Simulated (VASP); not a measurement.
Here is a VASP 6.6.1 calculation.

File INCAR:

```
SYSTEM = ZrPbO3
  ALGO = Normal
  EDIFF = 1E-7
  ENCUT = 520
  GGA = PS
  ISIF = 2
  ISMEAR = 0
  LASPH = .True.
  LCHARG = .False.
  LREAL = .False.
  LWAVE = .False.
  NBANDS = 30
  NELM = 100
  PREC = Accurate
  SIGMA = 0.01
```

The input KPOINTS:

```
k-points
0
Gamma
  4 4 4
  0 0 0
```

POSCAR

```
ZrPbO3
1.0
    4.1520485539      0.0000000000      0.0000000000
    0.0000000000      4.1520485539      0.0000000000
    0.0000000000      0.0000000000      4.1520485539
Zr Pb O
1 1 3
Direct
    0.0000000000      0.0000000000      0.0000000000
    0.5000000000      0.5000000000      0.5000000000
    0.5000000000      0.0000000000      0.0000000000
    0.0000000000      0.0000000000      0.5000000000
    0.0000000000      0.5000000000      0.0000000000
```

Potentials or basis: VASP PAW PBE potentials, release 64 (Zr_sv, Pb_d, O).

Command:

```sh
$ cat potpaw_PBE.64/Zr_sv/POTCAR potpaw_PBE.64/Pb_d/POTCAR potpaw_PBE.64/O/POTCAR > POTCAR
$ mpirun -np 1 vasp_std > vasp.out
```

Q: Predict the band gap on the k mesh.

A: 2.30 eV, indirect (least direct gap 2.35 eV).

Q: Estimate the pressure.

A: -1.0 GPa.

Caveat: the PAW data sets were made with another functional, which shifts forces and pressure a little; spin-orbit coupling is left out, which as a rule narrows the gap of such compounds by several tenths of an eV. As with any semilocal functional, this PBEsol gap is likely too small.

Run time: the PBEsol single point behind this (5 atoms in its input) took 27 s of wall time on one MPI rank of Intel Xeon Platinum 8259CL (Skylake/Cascade Lake). The host was shared, so the time is rough.
